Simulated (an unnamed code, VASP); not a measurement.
## Two plane-wave programs on GaSb

```
Sb Ga
1.0
    -0.03059    3.05900    3.05900
     3.05900   -0.03059    3.05900
     3.02841    3.02841    0.00000
Sb Ga
1 1
Cartesian
  4.5426 4.5426 4.5885
  0.0000 0.0000 0.0000
```

Change from the starting cell: strain = -0.02.

Alike in both runs: task single point; functional PBE; k mesh 8 × 8 × 8; occupations fermi-dirac, width 0.05 eV; no spin polarisation.

|  | VASP | unnamed code |
| --- | --- | --- |
| version | VASP 6.6.1 | unnamed code |
| potentials or method | VASP PAW PBE potentials, release 64 (Sb, Ga_d) | unnamed-code PAW |
| plane-wave cutoff (eV) | 520 | 420 |
| valence electrons in the cell | 18 | 28 |

The unnamed code gave:

* gap on the k mesh at the Fermi level (eV): none
* pressure (GPa): 2.4
* largest component of the traceless stress (GPa): 1.17
* rms of the force components (eV/Å): 0.088

Problem. Which values does VASP return?

Solution. gap on the k mesh at the Fermi level (eV): none; pressure (GPa): 2.4; largest component of the traceless stress (GPa): 1.17; rms of the force components (eV/Å): 0.089.

Atom by atom the forces differ by 0.001 eV/Å (rms over components). A gap of «none» marks a metal or a gap that the smearing closes. With one functional, cell and mesh, what is left measures potentials, basis and numerics. The two sets of potentials don't hold the same shells in valence.

The runs have no spin-orbit coupling, so splittings on Sb are missing.

Cost of the runs:

- unnamed code: 3.2 s of wall time on 2 threads of an Arm Neoverse V2, started by `dft run input.yaml --threads 2 --pin off --max-ram 5632MiB --backend cpu --events-out ev --progress --plain --runs-dir out`.

Each time is that of a single run on a shared host, so it is rough. A time includes anything else that the run computed. The unnamed code was a development build.
